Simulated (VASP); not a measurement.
The system is BP.

```
CELL_PARAMETERS angstrom
3.18832 0.00000 0.00000
-1.59416 2.76116 0.00000
0.00000 0.00000 5.29007
ATOMIC_POSITIONS crystal
P 0.33333 0.66667 0.37459
P 0.66667 0.33333 0.87459
B 0.33333 0.66667 0.00041
B 0.66667 0.33333 0.50041
```

Measurements of this composition are mostly on another form, of space group No. 216.

- Program: VASP 6.6.1
- Task: relaxation of cell and atoms
- Functional: revPBE
- Dispersion: D3(BJ)
- Potentials or basis: VASP PAW PBE potentials, release 64 (P, B)
- Cutoff: 600 eV
- k mesh: 7 × 7 × 4
- Occupations: fermi-dirac, width 0.05 eV
- Spin: no spin polarisation

At the start: pressure -5.7 GPa; volume 11.64 Å³/atom.

Task: How do energy, volume and symmetry change on relaxing?

Result: Over 6 steps the energy falls by 7.2 meV/atom and the volume is 11.25 Å³/atom (-3.4 %); space group P6_3mc (No. 186, to 0.05 Å).

Step by step:
| step | energy change (eV) | largest force (eV/Å) | pressure (GPa) | volume (Å³) |
| --- | --- | --- | --- | --- |
| 1 | 0.0000 | 0.0083 | -5.66 | 46.57 |
| 2 | -0.0123 | 0.0125 | 4.74 | 43.85 |
| 3 | -0.0288 | 0.0119 | 0.00 | 44.99 |
| 4 | -0.0287 | 0.0119 | 0.12 | 44.96 |
| 5 | -0.0288 | 0.0057 | -0.07 | 45.01 |
| 6 | -0.0288 | 0.0003 | -0.02 | 45.00 |

Final structure:
```cif
data_structure
_symmetry_space_group_name_H-M 'P 1'
_symmetry_Int_Tables_number 1
_cell_length_a 3.1524
_cell_length_b 3.1524
_cell_length_c 5.2282
_cell_angle_alpha 90.000
_cell_angle_beta 90.000
_cell_angle_gamma 120.000
_cell_volume 45.00
loop_
_atom_site_label
_atom_site_type_symbol
_atom_site_fract_x
_atom_site_fract_y
_atom_site_fract_z
_atom_site_occupancy
P1 P 0.33333 0.66667 0.37448 1
P2 P 0.66667 0.33333 0.87448 1
B1 B 0.33333 0.66667 0.00052 1
B2 B 0.66667 0.33333 0.50052 1
```

Caveat: the PAW data sets were made with another functional, which shifts forces and pressure a little.

The revPBE+D3(BJ) cell relaxation behind this (4 atoms in its input) took 29 s on one MPI rank of AMD EPYC 9R45 (Zen 5). The command was `mpirun -np 1 vasp_std > vasp.out`. The host was shared, so the time is rough.
